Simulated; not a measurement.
**TiSi: how the energy converges with the cutoff**

TiSi, P1, a = 3.809 Å, b = 2.815 Å, c = 2.759 Å, α, β, γ = 80.4°, 89.8°, 89.9°. The program: r2SCAN, PAW, cutoff varied, Γ-centred 8×10×10 mesh on 2 atoms, Gaussian smearing 0.10 eV; no spin polarisation. Single points at one geometry with displaced atoms, the cutoff alone changed; ΔE is the energy at zero smearing over the run at 600 eV. The runs up to 350 eV lie under the cutoff recommended for these PAW datasets.

| cutoff (eV) | ΔE (meV/atom) |
| --- | --- |
| 200 | 2742.44 |
| 250 | 481.60 |
| 300 | 68.30 |
| 350 | ? |
| 500 | 1.07 |

Q: Assume ΔE falls exponentially with the cutoff, fit y = ln ΔE against x, the cutoff in eV, to the other rows, and predict the missing value.

A: y = 7.917, 6.177, 4.224, 0.068. Means x = 312.5, y = 4.5965; Σ(Δx)² = 51875, ΣΔxΔy = -1317; the slope is their ratio. y = 12.53 − 0.02538 x, a factor of ten per 91 eV. At 350 eV this gives ΔE = 38.36 meV/atom. The run gave 7.98, a ratio of 4.81. Between neighbouring rows the decay runs from a factor of ten per 54 eV to one per 172 eV, so one exponential is only a rough guide. The fast fall gives way to a slow tail. The reference at 600 eV isn't the complete basis: by the fit it lies 0.07 meV/atom above it, and every ΔE is lowered by that much, or by more if the decay slows beyond the rows, as it often does.

Cost: 6 runs of about 1.1 core-minutes in all, on Oxide Virtual Turin-like Processor (Zen 5) (shared hosts).